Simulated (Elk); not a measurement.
The system is CaS (Oldhamite).

```
Ca S
1.0
     0.00000    2.84300    2.84300
     2.84300    0.00000    2.84300
     2.84300    2.84300    0.00000
Ca S
1 1
Direct
  0.00000 0.00000 0.00000
  0.50000 0.50000 0.50000
```

Base run:

| Property | Result |
| --- | --- |
| Program | Elk 11.2.3 (patched build) |
| Functional | PBEsol |
| Potentials or basis | APW+lo |
| rgkmax | 8 |
| k mesh | 8 × 8 × 8 |
| Occupations | fermi-dirac, width 0.05 eV |
| Spin | no spin polarisation |

Its results: band gap on the k mesh 2.23 eV, indirect (least direct gap 3.05 eV).

The run is repeated on the same cell with these changes: functional from PBEsol to LDA. What comes out?

Band gap on the k mesh 2.14 eV, indirect (least direct gap 2.97 eV).

Time and hardware: of two timed runs behind this (inputs of 2 atoms), the shorter needed 6.2 s of wall time and the longer 6.9 s, on 4 threads of Arm Neoverse V1. The hosts were shared, so the times are rough.
